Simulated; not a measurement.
Two runs on Zr

The cell comes from COD entry 9008559, which wasn't checked; take it as a given geometry.

First run: DFT, LDA, all-electron LAPW, scalar-relativistic.

Command: `dft run input.yaml --threads 1 --pin off --max-ram 2048MiB --backend cpu --events-out ev --progress --plain --runs-dir out` The run took 11 s on 1 thread of Arm Neoverse V2, with other jobs on the host.

```yaml
crystal:
  lattice:
    - [-1.81, 1.81, 1.81]
    - [1.81, -1.81, 1.81]
    - [1.81, 1.81, -1.81]
  atoms:
    - { symbol: Zr, position: [0.0, 0.0, 0.0] }
kpoints:
  mp_grid: { grid: [16, 16, 16] }
  band_path:
    path:
      - [0.0, 0.0, 0.0]
      - [0.5, -0.5, 0.5]
      - [0.0, 0.0, 0.5]
      - [0.0, 0.0, 0.0]
      - [0.25, 0.25, 0.25]
      - [0.5, -0.5, 0.5]
      - [0.25, 0.25, 0.25]
      - [0.0, 0.0, 0.5]
    npoints: 5
scf:
  occupations: { method: fermi_dirac, width: 0.03 }
hamiltonian:
  xc: lda
  pseudopotentials: { kind: all_electron, lapw: { basis_error: 0.0005 } }
output:
  forces: true
  stress: true
  eigenvalues: true
```

Result: converged; pressure -9.53 GPa; no gap on the k mesh; 7 SCF iterations.

The input is then changed:

```diff
@@ -7,5 +7,5 @@
     - { symbol: Zr, position: [0.0, 0.0, 0.0] }
 kpoints:
-  mp_grid: { grid: [16, 16, 16] }
+  mp_grid: { grid: [5, 5, 5] }
   band_path:
     path:
```

Question: What does the second run give?

Answer: It converged; energy at zero smearing -52.1 meV/atom from the first run; pressure -9.81 GPa; no gap on the k mesh; 5 SCF iterations.

The results part of its log:

```
SCF 1 converged in 5 iterations: F = -97820.794623 eV  dr2 = 1.12e-8
NSCF: frozen V_eff on 36 k-points
SCF converged after 5 iterations
Free energy (F): -97820.794623 eV
Harris-Foulkes:  -97820.794623 eV  (|F-HF|=3.51e-9)
Internal energy: -97820.786677 eV  (E = F + TS)
E sigma→0 (E₀):  -97820.790650 eV
Entropy (-TS):   -0.007946 eV (-7.946 meV/atom)
Fermi energy:    14.875135 eV
--- Per-component energies (eV) ---
  E_band       = -3393.758687
  E_kinetic    = 101004.712556
  E_xc         = -3002.713539
  E_electrostatic = -195822.785694  (all electrons and nuclei)
  E_smearing   = -0.007946  (= −TS)
  E_closure    = 0.000000  (closes the sum)
  E_atoms      = -97812.784677  (free atoms, spherical and without spin; not in F)
  Σ components = -97820.794623   (vs F -97820.794623, Δ=0.00e0)
  Basis errors (estimates in eV, not in F): energy 1.0e-4 per atom: plane waves 8.0e-5 (4.2e-5 summed), levels above the bands 1.0e-123, relativity 2.9e-9, radial functions 2.1e-5, core shells 2.4e-8; eigenvalues (radial functions only) 3.7e-7; not estimated: angular momenta, meshes, grids; target (lapw.basis_error) 5.0e-4; muffin-tin radii Zr 1.568 Å
--- Forces (eV/Å), atoms counted from 1 ---
  atom   1  Zr     0.00000000    -0.00000000     0.00000000
  max |Σ_I F_I| component: 1.40e-31 eV/Å
--- Stress (GPa, compression-positive) ---
       -9.814466      -0.000000      -0.000000
       -0.000000      -9.814466       0.000000
       -0.000000       0.000000      -9.814466
  P = ⅓ Tr σ = -9.8145 GPa (-98.145 kbar)
--- Band table (eV; the first three rows and the last of 10) ---
  k-point 0: bands = ["-295.8631", "-295.8631", "-295.8631", "-153.6743", "-153.6743", "-153.6719", "-153.6719", "-153.6719", "-33.5108", "-11.0900", "-11.0900", "-11.0900", "9.5611", "15.9568", "15.9568", "15.9568", "18.3963", "18.3963"]
  k-point 1: bands = ["-295.8631", "-295.8631", "-295.8631", "-153.6743", "-153.6743", "-153.6719", "-153.6719", "-153.6719", "-33.4621", "-11.4229", "-11.1936", "-11.0922", "10.7626", "15.2519", "15.5114", "17.2071", "17.8793", "18.4505"]
  k-point 2: bands = ["-295.8631", "-295.8631", "-295.8631", "-153.6743", "-153.6743", "-153.6719", "-153.6719", "-153.6719", "-33.3824", "-11.9284", "-11.3565", "-11.0960", "12.1338", "14.3581", "15.8599", "18.3597", "18.8832", "20.2032"]
  k-point 9: bands = ["-295.8631", "-295.8631", "-295.8631", "-153.6743", "-153.6743", "-153.6719", "-153.6719", "-153.6719", "-33.2871", "-11.7252", "-11.6634", "-11.6634", "12.8102", "12.8799", "18.5215", "18.5215", "19.7799", "20.7217"]
```
